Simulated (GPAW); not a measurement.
Au:

```
Au
1.0
     2.90000    0.00000    0.00000
    -1.45000    2.51147    0.00000
     0.00000    0.00000    4.88000
Au
2
Cartesian
  1.4500 0.8372 1.2200
  0.0000 1.6743 3.6600
```

This isn't the form of Au at room conditions, which is fcc.

| Property | Result |
| --- | --- |
| Program | GPAW 26.7.0 |
| Task | relaxation of cell and atoms |
| Functional | PBEsol |
| Dispersion | D3(BJ) |
| Potentials or basis | PAW data sets generated in the run's folder for this functional |
| Cutoff | 600 eV |
| Basis | pw |
| k mesh | 9 × 9 × 5 |
| Occupations | fermi-dirac, width 0.05 eV |
| Spin | no spin polarisation |

At the start: pressure -9.9 GPa; volume 17.77 Å³/atom.

Question: How do energy, volume and symmetry change on relaxing?

Answer: Over 6 steps the energy falls by 34.6 meV/atom and the volume is 16.74 Å³/atom (-5.8 %); space group P6_3/mmc (No. 194, to 0.05 Å).

The path:
```csv
step,energy change (eV),largest force (eV/Å),pressure (GPa),volume (Å³)
1,0.0000,0.0000,-9.90,35.54
2,-0.0424,0.0000,-6.44,34.72
3,-0.0680,0.0000,0.97,33.31
4,-0.0687,0.0000,-0.01,33.48
5,-0.0688,0.0000,-0.09,33.49
6,-0.0692,0.0000,-0.08,33.48
```

Final structure:
```cif
data_structure
_symmetry_space_group_name_H-M 'P 1'
_symmetry_Int_Tables_number 1
_cell_length_a 2.8524
_cell_length_b 2.8524
_cell_length_c 4.7513
_cell_angle_alpha 90.000
_cell_angle_beta 90.000
_cell_angle_gamma 120.000
_cell_volume 33.48
loop_
_atom_site_label
_atom_site_type_symbol
_atom_site_fract_x
_atom_site_fract_y
_atom_site_fract_z
_atom_site_occupancy
Au1 Au 0.66667 0.33333 0.25000 1
Au2 Au 0.33333 0.66667 0.75000 1
```

Caveat: with this Au data set, volumes or pressures lay over 1.5 % or 2 GPa off other programs in two to four cells of ten; the real-space grid changes only in steps as the cell moves; pairwise dispersion overbinds metals, which lowers pressure and volume.

Run time: the PBEsol+D3(BJ) cell relaxation behind this (2 atoms in its input) needed 75 s on one thread of Intel Xeon 6975P-C (Granite Rapids). The host was shared with other jobs, which can slow a run.
